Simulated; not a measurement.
Two states of CrN

```
Cr N
1.0
     2.07609    4.15217    2.07609
     2.07609    0.00000    2.07609
    -2.07609    0.00000    2.07609
Cr N
2 2
Direct
  0.00000 0.00000 0.00000
  0.50000 0.00000 0.50000
  0.00000 0.50000 0.50000
  0.50000 0.50000 0.00000
```

Level: r2SCAN, with U_eff = 1.49 eV on Cr d (all-electron-ortho-atomic projectors); 500 eV; 7×7×7 Γ-centred mesh; fermi-dirac occupations (width 0.1 eV); the program, fixed geometry.

State A: Cr1 down, Cr2 up (collinear spin). State B: Cr1 up, Cr2 up (collinear spin).

Task: Compare the two self-consistent states.

Result: State A is lower by 71.7 meV an atom at zero smearing; in free energy at this smearing B lies +70.0 meV an atom from A.

```csv
state,free energy (meV/atom),largest moment in a small sphere (μB),net moment (μB/cell),gap on mesh (eV),pressure (GPa),largest force (eV/Å)
A,0.0,2.40,0.00,0.41,5.0,0.00
B,70.0,2.53,5.97,metal,10.8,0.00
```

Origin: a database entry at a rescaled volume. Caveats: another magnetic order, which this cell may not hold, can open a gap; the k mesh is coarse if the cell is a metal; atoms or cell far from equilibrium.

Timing: of two timed runs behind this (inputs of 4 atoms), the shorter took 2 min of wall time and the longer 3 min, on one thread (processor not recorded). The program was a development build.
